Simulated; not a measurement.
Computed with an electronic-structure code, DFT PBE, scalar-relativistic, plane waves, PAW. All cells share a 420 eV cutoff and Γ-centred k meshes spaced at most about 0.3 Å⁻¹ (about 0.25 or finer for metals, 2π included). No spin polarisation in the final relaxations.

These are static total energies at zero pressure.

Two relaxed structures of Te₃Pt₂:

A.

```cif
data_structure
_symmetry_space_group_name_H-M 'I4/mmm'
_symmetry_Int_Tables_number 139
_cell_length_a 5.3027
_cell_length_b 5.3027
_cell_length_c 8.5399
_cell_angle_alpha 90.000
_cell_angle_beta 90.000
_cell_angle_gamma 90.000
_cell_volume 240.13
loop_
_atom_site_label
_atom_site_type_symbol
_atom_site_symmetry_multiplicity
_atom_site_Wyckoff_symbol
_atom_site_fract_x
_atom_site_fract_y
_atom_site_fract_z
_atom_site_occupancy
Te1 Te 4 d 0.00000 0.50000 0.25000 1
Te2 Te 2 a 0.00000 0.00000 0.00000 1
Pt1 Pt 4 e 0.50000 0.50000 0.15941 1
```

B.

```cif
data_structure
_symmetry_space_group_name_H-M 'Cmmm'
_symmetry_Int_Tables_number 65
_cell_length_a 9.1701
_cell_length_b 10.2010
_cell_length_c 2.9978
_cell_angle_alpha 90.000
_cell_angle_beta 90.000
_cell_angle_gamma 90.000
_cell_volume 280.42
loop_
_atom_site_label
_atom_site_type_symbol
_atom_site_symmetry_multiplicity
_atom_site_Wyckoff_symbol
_atom_site_fract_x
_atom_site_fract_y
_atom_site_fract_z
_atom_site_occupancy
Te1 Te 4 i 0.50000 0.64600 0.00000 1
Te2 Te 2 b 0.50000 0.00000 0.00000 1
Pt1 Pt 4 e 0.25000 0.25000 0.00000 1
```

Task: Which form is favoured at zero pressure, and by what margin per atom?

Result: A is lower, by 148 meV/atom. A has space group I4/mmm (No. 139), 24.0 Å³/atom and no gap on its mesh; B has space group Cmmm (No. 65), 28.0 Å³/atom and no gap. Counting Te atoms around Pt (those within 1.25 times the shortest such distance or 1.15 times the sum of covalent radii), A has Pt 5 and B has Pt 2. B holds Te–Te chains (shortest 2.98 Å); in A the shortest Te–Te distance is 3.40 Å. The denser one is the lower, and pressure would at first widen the difference. Even the lower one lies +0.09 eV/atom against the reference forms of the elements (uncorrected), so neither is stable at this level. In A, around Te on a site of symmetry -4m2 lie 4 Pt at 2.76 Å and 4 Te at 3.40 Å; Te on a site of symmetry 4/mmm is surrounded by 2 Pt at 2.91 Å and 8 Te at 3.40 Å; around Pt lie 1 Pt at 2.72 Å and 5 Te at 2.76–2.91 Å. In B, Te on a site of symmetry m2m has 2 Pt at 2.53 Å, 3 Te at 2.98–3.00 Å and 1 Te at 3.61 Å; Te on a site of symmetry mmm is surrounded by 2 Te at 3.00 Å, 4 Pt at 3.43 Å and 2 Te at 3.61 Å; around Pt lie 2 Te at 2.53 Å, 2 Pt at 3.00 Å and 2 Te at 3.43 Å. Both come from invented guesses. A third cell relaxed alike, in R-3m (a cell as deposited in COD), lies 0.47 eV/atom below the lower of the two.

These runs have no spin–orbit coupling, which can matter for Pt and Te. Cells relaxed within their symmetry can be saddle points.

Run times: 3 of the runs behind this (PBE cell relaxation; inputs of 5 to 10 atoms) needed 9 to 26 min of wall time each, on 1 to 4 threads of Intel Xeon at 2.5 GHz (Skylake/Cascade Lake). Launch command of the longest: `dft run input.yaml --threads 4 --pin off --max-ram 8192MiB --backend cpu --events-out ev --progress --plain --runs-dir out`. The hosts were shared with other jobs. The program was a development build.
